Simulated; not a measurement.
**Two states of GdB$_{6}$**

```
Gd B
1.0
     4.14682    0.00000    0.00000
     0.00000    4.14682    0.00000
     0.00000    0.00000    4.14682
Gd B
1 6
Cartesian
  0.0000 0.0000 0.0000
  0.8584 2.0734 2.0734
  2.0734 0.8584 2.0734
  3.2884 2.0734 2.0734
  2.0734 3.2884 2.0734
  2.0734 2.0734 0.8584
  2.0734 2.0734 3.2884
```

The numbers come from plane-wave PAW DFT: PBE, with U_eff = 6.91 eV on Gd f (all-electron-ortho-atomic projectors), 420 eV, 6×6×6 Γ-centred k points, fermi-dirac occupations (width 0.1 eV). Nothing was relaxed.

State A: Gd1 up (collinear spin). State B: no moments (no spin polarisation).

Compare the two self-consistent states.

State A is lower by 1098.7 meV an atom at zero smearing; in free energy at this smearing B lies +1099.4 meV an atom from A.

```
state  free energy (meV/atom)  largest moment in a small sphere (μB)  net moment (μB/cell)  gap on mesh (eV)  pressure (GPa)  largest force (eV/Å)
    A                     0.0                                   7.06                  7.12             metal            -1.9                  1.96
    B                  1099.4                                   0.00                  0.00              0.12             4.6                  1.40
```

Origin: a database entry at a rescaled volume. Caveats: atoms or cell far from equilibrium; open f shell without moments; the gap is not wide against the smearing.

Of two timed runs behind this (inputs of 7 atoms), the shorter needed 34 s of wall time and the longer 78 s, on one thread (processor not recorded). The program was a development build.
